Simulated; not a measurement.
**DFT+U series on GdAg (Pm-3m)**

```
Gd Ag
1.0
     3.65300    0.00000    0.00000
     0.00000    3.65300    0.00000
     0.00000    0.00000    3.65300
Gd Ag
1 1
Direct
  0.50000 0.50000 0.50000
  0.00000 0.00000 0.00000
```

The source of the geometry is a structure as deposited in COD; atoms and cell stay fixed.

Functional, mesh and filling: PBE, 9×9×9 k mesh, Fermi–Dirac smearing of 0.1 eV. PAW means the program on its default frozen-core files; LAPW is all-electron LAPW. Site moments are integrated in spheres about the atoms, whose radii differ between the methods. Start moments of the first PAW run (μB): Gd1 7.

U is Dudarev's effective value on Löwdin-orthogonalised free-atom orbitals with fully localised double counting, unless a row says otherwise (a row with U and J takes Liechtenstein's form); the search for lower states is left at its default. Gaps are Kohn–Sham gaps on the k mesh over both spins.

```
                                                run  largest site moment PAW (μB)  largest site moment LAPW (μB)  gap PAW (eV)  gap LAPW (eV)  Gd f electrons PAW  electrons LAPW  P PAW (GPa)  P LAPW (GPa)
                                               no U                          6.98                           7.03         metal          metal                7.17            7.16          1.8           1.8
                                 U = 1.5 eV on Gd f                          7.12                           7.19         metal          metal                7.07            7.07          1.5           1.5
                                   U = 3 eV on Gd f                          7.18                           7.25         metal          metal                7.03            7.03          1.5           1.5
                                 U = 4.5 eV on Gd f                          7.21                           7.28         metal          metal                7.02            7.02          1.6           1.6
                                   U = 7 eV on Gd f                          7.22                           7.30         metal          metal                7.01            7.01          1.8           1.8
U = 3 eV on Gd f, around-mean-field double counting                          6.98                           7.03         metal          metal                7.16            7.16          1.8           1.9
```

Spin–orbit coupling is left out although heavy atoms are present. With open f shells a run can end in a state that isn't the lowest. The magnetic state is the one that this cell and start allow. It needn't be the compound's measured order, which may need a larger cell or be absent.

Timing: 12 timed runs behind this (inputs of 2 atoms) took 9.1 to 60 s of wall time each (median 26 s), on one thread of Arm Neoverse V1. Launch command: `dft run input.yaml --threads 1 --pin off --max-ram 3072MiB --backend cpu --events-out ev --progress --plain --runs-dir out`. The hosts were shared, so the times are rough. The program was a development build.
